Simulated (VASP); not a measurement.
# Al11BH36 (a cell with a defect) in VASP: single point with PBE

Aim: the single point of Al11BH36 (a cell with a defect) with PBE.

Program: VASP 6.6.1. These are calculated values, not measurements. Logs are shortened: lines on timing, memory, paths and dates and some standing lists are left out, and cuts for length are marked.

## 1. The structure

The cell holds a defect, 48 atoms: a = 9.352 Å, b = 7.893 Å, c = 9.113 Å, α = 66.27°, β = 50.59°, γ = 63.14°.

## 2. Single point, PBE

The input, INCAR:

```
PREC = Accurate
ENCUT = 520
EDIFF = 1E-6
ISMEAR = -1
SIGMA = 0.01
LREAL = Auto
LASPH = T
NELM = 60
ALGO = Fast
ISIF = 2
LWAVE = F
LCHARG = T
GGA = PE
LELF = T
LVHAR = T
NBANDS = 66
```

The input, KPOINTS:

```
regular mesh
0
Gamma
  3 3 3
```

The input, POSCAR:

```
Al11BH36
1.0
    0.0000000000      7.3555300000      5.7750900000
    5.3806200000      0.0000000000      5.7750900000
    5.3806200000      7.3555300000      0.0000000000
B Al H
1 11 36
Direct
    0.2500000000      0.2500000000      0.7500000000
    0.7500000000      0.7500000000      0.2500000000
    0.0000000000      0.0000000000      0.5000000000
    0.5000000000      0.5000000000      0.0000000000
    0.6487200000      0.3512800000      0.4361400000
    0.1487200000      0.8512800000      0.9361400000
    0.3512800000      0.6487200000      0.5638600000
    0.8512800000      0.1487200000      0.0638600000
    0.3138600000      0.1861400000      0.1012800000
    0.8138600000      0.6861400000      0.6012800000
    0.1861400000      0.3138600000      0.3987200000
    0.6861400000      0.8138600000      0.8987200000
    0.5000000000      0.0000000000      0.0000000000
    0.0000000000      0.5000000000      0.5000000000
    0.7500000000      0.2500000000      0.2500000000
    0.2500000000      0.7500000000      0.7500000000
    0.8121500000      0.4966500000      0.2655500000
    0.3121500000      0.9966500000      0.7655500000
    0.4966500000      0.8121500000      0.4256500000
    0.9966500000      0.3121500000      0.9256500000
    0.1756500000      0.0155500000      0.2466500000
    0.6756500000      0.5155500000      0.7466500000
    0.0155500000      0.1756500000      0.5621500000
    0.5155500000      0.6756500000      0.0621500000
    0.6878500000      0.0033500000      0.2344500000
    0.1878500000      0.5033500000      0.7344500000
    0.0033500000      0.6878500000      0.0743500000
    0.5033500000      0.1878500000      0.5743500000
    0.3243500000      0.4844500000      0.2533500000
    0.8243500000      0.9844500000      0.7533500000
    0.4844500000      0.3243500000      0.9378500000
    0.9844500000      0.8243500000      0.4378500000
    0.0183000000      0.9817000000      0.1119000000
    0.5183000000      0.4817000000      0.6119000000
    0.9817000000      0.0183000000      0.8881000000
    0.4817000000      0.5183000000      0.3881000000
    0.1381000000      0.3619000000      0.2317000000
    0.6381000000      0.8619000000      0.7317000000
    0.3619000000      0.1381000000      0.2683000000
    0.8619000000      0.6381000000      0.7683000000
    0.8262500000      0.1737500000      0.4512500000
    0.3262500000      0.6737500000      0.9512500000
    0.1737500000      0.8262500000      0.5487500000
    0.6737500000      0.3262500000      0.0487500000
    0.2987500000      0.2012500000      0.9237500000
    0.7987500000      0.7012500000      0.4237500000
    0.2012500000      0.2987500000      0.5762500000
    0.7012500000      0.7987500000      0.0762500000
```

Potentials or basis: VASP PAW PBE potentials, release 64 (B, Al, H).

The run is started by

```
> cat potpaw_PBE.64/B/POTCAR potpaw_PBE.64/Al/POTCAR potpaw_PBE.64/H/POTCAR > POTCAR
> mpirun -np 1 vasp_std > vasp.out
```

OUTCAR:

```text
PREC = Accurate
   ENCUT = 520
   EDIFF = 1E-6
   ISMEAR = -1
   LREAL = Auto
   LASPH = T
   NELM = 60
   ISIF = 2
   GGA = PE

 ion  position               nearest neighbor table
   1  0.250  0.250  0.750-
   2  0.750  0.750  0.250-  46 1.77  48 1.77  25 1.78  27 1.78  17 1.78  19 1.78   7 3.17   8 3.17
                             5 3.17   6 3.17
   3  0.000  0.000  0.500-  41 1.77  43 1.77  30 1.78  32 1.78  21 1.78  23 1.78  11 3.17  12 3.17
                             9 3.17  10 3.17
   4  0.500  0.500  0.000-  42 1.77  44 1.77  29 1.78  31 1.78  22 1.78  24 1.78  11 3.17  12 3.17
                             9 3.17  10 3.17
   5  0.649  0.351  0.436-  41 1.66  15 1.67  34 1.68  36 1.71  28 1.79  17 1.79   7 2.61   2 3.17
                             8 3.34
   6  0.149  0.851  0.936-  42 1.66  16 1.67  33 1.68  35 1.71  27 1.79  18 1.79   8 2.61   2 3.17
                             7 3.34
   7  0.351  0.649  0.564-  43 1.66  16 1.67  36 1.68  34 1.71  26 1.79  19 1.79   5 2.61   2 3.17
                             6 3.34
   8  0.851  0.149  0.064-  44 1.66  15 1.67  35 1.68  33 1.71  25 1.79  20 1.79   6 2.61   2 3.17
                             5 3.34
   9  0.314  0.186  0.101-  45 1.66  13 1.67  37 1.68  39 1.71  31 1.79  21 1.79  11 2.61   4 3.17
                             3 3.17  12 3.34
  10  0.814  0.686  0.601-  46 1.66  14 1.67  38 1.68  40 1.71  32 1.79  22 1.79  12 2.61   4 3.17
[... 35 lines left out ...]
  43  0.174  0.826  0.549-   7 1.66   3 1.77
  44  0.674  0.326  0.049-   8 1.66   4 1.77
  45  0.299  0.201  0.924-   9 1.66
  46  0.799  0.701  0.424-  10 1.66   2 1.77
  47  0.201  0.299  0.576-  11 1.66
  48  0.701  0.799  0.076-  12 1.66   2 1.77

  LATTYP: Found a face centered orthorhombic cell.
 ALAT       =    10.7612400000
 B/A-ratio  =     1.0733131126
 C/A-ratio  =     1.3670413447

  Lattice vectors:

 A1 = (   0.0000000000,   7.3555300000,  -5.7750900000)
 A2 = (   5.3806200000,   7.3555300000,   0.0000000000)
 A3 = (   5.3806200000,   0.0000000000,  -5.7750900000)

Analysis of symmetry for initial positions (statically):
=====================================================================
 Subroutine PRICEL returns:
 Original cell was already a primitive cell.

 Routine SETGRP: Setting up the symmetry group for a
 face centered orthorhombic supercell.

 Subroutine GETGRP returns: Found  4 space group operations
 (whereof  2 operations were pure point group operations)
 out of a pool of  8 trial point group operations.

The static configuration has the point symmetry C_2 .
 The point group associated with its full space group is C_2h.

Analysis of symmetry for dynamics (positions and initial velocities):
=====================================================================
 Subroutine PRICEL returns:
 Original cell was already a primitive cell.
[... 198 lines left out ...]
   NUPDOWN=      -1.0000    fix difference up-down
   EMIN   =  10.00;   EMAX   =-10.00  energy-range for DOS
   EFERMI =   0.00;   METHOD = LEGACY
   ISMEAR =    -1;   SIGMA  =   0.01  broadening in eV -4-tet -1-fermi 0-gaus
   EFERMI_NEDOS =   21; number of points for ismear=-14 and -15
   IALGO  =     68    algorithm
   IMIX   =      4    mixing-type and parameters
     AMIX     =   0.40;   BMIX     =  1.00
     AMIX_MAG =   1.60;   BMIX_MAG =  1.00
  volume/ion in A,a.u.               =       9.52        64.27
  Fermi-wavevector in a.u.,A,eV,Ry     =   0.884112  1.670730 10.635050  0.781654
  Thomas-Fermi vector in A             =   2.004968
   LORBIT       =      0    0 simple, 1 ext, 2 COOP (PROOUT), +10 PAW based schemes
   GGA     = PE    functional components
   LHFCALC =     F    Hartree Fock is set to
   AEXX    =    0.0000 exact exchange contribution
   IVDW    =     0    specifies the selected vdW correction
   LEPSILON=     F    determine dielectric tensor
   LRPA    =     F    only Hartree local field effects (RPA)
 non-spin polarized calculation
 RMM-DIIS sequential band-by-band and
  energy-cutoff  :      520.00
  volume of cell :      457.13
 maximum number of plane-waves:     12334
 NGX is ok and might be reduce to    70
   NGX = 35   NGY = 29   NGZ = 33

 number of electron      71.9999996 magnetization

 Free energy of the ion-electron system (eV)
  ---------------------------------------------------
  ext. energy  EPLUGINS =         0.00000000
  ---------------------------------------------------
  free energy    TOTEN  =      -163.09522419 eV

  energy without entropy =     -163.09522419  energy(sigma->0) =     -163.09522419

 E-fermi :   0.7506     XC(G=0):  -8.1099

 val. band max:        0.4915023631   @ k =   0.3333   0.0000   0.3333
 cond. band min:       2.4211266288   @ k =   0.3333   0.3333   0.0000
 fundamental gap:      1.9296242657
 Fermi energy:         0.7506081905

 k-point     1 :       0.0000    0.0000    0.0000
  band No.  band energies     occupation
      1      -8.5240      2.00000
      2      -7.3457      2.00000
      3      -6.9551      2.00000
      4      -6.8441      2.00000
      5      -6.3257      2.00000
      6      -6.0645      2.00000
[... 499 lines left out ...]
     47       5.6095      0.00000
     48       5.6872      0.00000
 [bands above 48 left out]

------------------------ aborting loop because EDIFF is reached ----------------------------------------

  FORCE on cell =-STRESS in cart. coord.  units (eV):
  Direction    XX          YY          ZZ          XY          YZ          ZX
  --------------------------------------------------------------------------------------
  -------------------------------------------------------------------------------------
  Total       -9.0364381      6.2623388    -11.5212195      1.0338869      0.0000000      0.0000000
  in kB      -31.6718051     21.9488664    -40.3807134      3.6236694      0.0000000      0.0000000
  external PRESSURE =     -16.7012174 kB  Pullay stress =       0.0000000 kB

 VOLUME and BASIS-vectors are now :
 -----------------------------------------------------------------------------
  energy-cutoff  :      520.00
  volume of cell :      457.13
      direct lattice vectors                 reciprocal lattice vectors
     0.000000000  7.355530000  5.775090000    -0.092926094  0.067976067  0.086578737
     5.380620000  0.000000000  5.775090000     0.092926094 -0.067976067  0.086578737
     5.380620000  7.355530000  0.000000000     0.092926094  0.067976067 -0.086578737

 POSITION                                       TOTAL-FORCE (eV/Angst)
 -----------------------------------------------------------------------------------
      5.38062      7.35553      2.88754        -0.000000      0.000000     -0.000000
      5.38062      7.35553      8.66263        -0.000000      0.000000     -0.000000
      2.69031      3.67776      0.00000        -0.000000      0.000000      0.022865
      2.69031      3.67776      5.77509        -0.000000      0.000000     -0.022865
      4.23681      7.97972      5.77509        -0.380330     -0.117443      0.131459
      9.61743      7.97972      5.77509        -0.380330     -0.117443     -0.131459
[... 40 lines left out ...]
      4.70804      5.71892      2.88754         0.526825      2.081787     -0.000000
      4.70804      5.71892      8.66263        -0.093930      0.761865     -0.000000
 -----------------------------------------------------------------------------------
    total drift:                                0.000000      0.000000     -0.000000

  FREE ENERGIE OF THE ION-ELECTRON SYSTEM (eV)
  ---------------------------------------------------
  free  energy   TOTEN  =      -163.0952241917 eV

  energy  without entropy=     -163.0952241917  energy(sigma->0) =     -163.09522419
```

stdout:

```text
POSCAR found type information on POSCAR B AlH
 POSCAR found :  3 types and      48 ions
 scaLAPACK will be used
 LDA part: xc-table for (Slater+PW92), standard interpolation
 POSCAR, INCAR and KPOINTS ok, starting setup
 FFT: planning ... GRIDC
 FFT: planning ... GRID_SOFT
 FFT: planning ... GRID
 WAVECAR not read
 entering main loop
```

Wall time 20 min (1 thread of Intel Xeon Platinum 8488C (Sapphire Rapids), shared host); peak memory 0.71 GiB.

What came out:

```yaml
Free_energy: -163.0952 eV
Pressure: -1.7 GPa
Largest_force: 2.147 eV/Å
Band_gap_on_the_k_mesh: 1.93 eV, indirect (least direct gap 2.01 eV)
```

Forces in eV/Å, atoms in the order of the input:
```
B    0.000  0.000  0.000
Al   0.000  0.000  0.000
Al   0.000  0.000  0.023
Al   0.000  0.000 -0.023
Al  -0.380 -0.117  0.131
Al  -0.380 -0.117 -0.131
Al   0.380  0.117  0.131
Al   0.380  0.117 -0.131
Al  -0.466  0.194  0.000
Al  -0.569  0.072  0.000
Al   0.466 -0.194  0.000
Al   0.569 -0.072  0.000
H   -0.025 -0.024  0.000
H    0.025  0.024  0.000
H    0.000  0.000  0.000
H    0.000  0.000  0.000
H    0.558 -0.160 -0.271
H    1.537 -0.617  0.771
H   -0.558  0.160 -0.271
H   -1.537  0.617  0.771
H    0.584  0.158  0.231
H    0.577  0.174  0.254
H   -0.584 -0.158  0.231
H   -0.577 -0.174  0.254
H   -0.558  0.160  0.271
H   -1.537  0.617 -0.771
H    0.558 -0.160  0.271
H    1.537 -0.617 -0.771
H   -0.584 -0.158 -0.231
H   -0.577 -0.174 -0.254
H    0.584  0.158 -0.231
H    0.577  0.174 -0.254
H    0.067  0.758 -0.006
H    0.067  0.758  0.006
H   -0.067 -0.758 -0.006
H   -0.067 -0.758  0.006
H    0.112 -0.721  0.000
H    0.060 -0.781  0.000
H   -0.112  0.721  0.000
H   -0.060  0.781  0.000
H    0.085  0.751 -0.018
H    0.085  0.751  0.018
H   -0.085 -0.751 -0.018
H   -0.085 -0.751  0.018
H   -0.527 -2.082  0.000
H    0.094 -0.762  0.000
H    0.527  2.082  0.000
H   -0.094  0.762  0.000
```
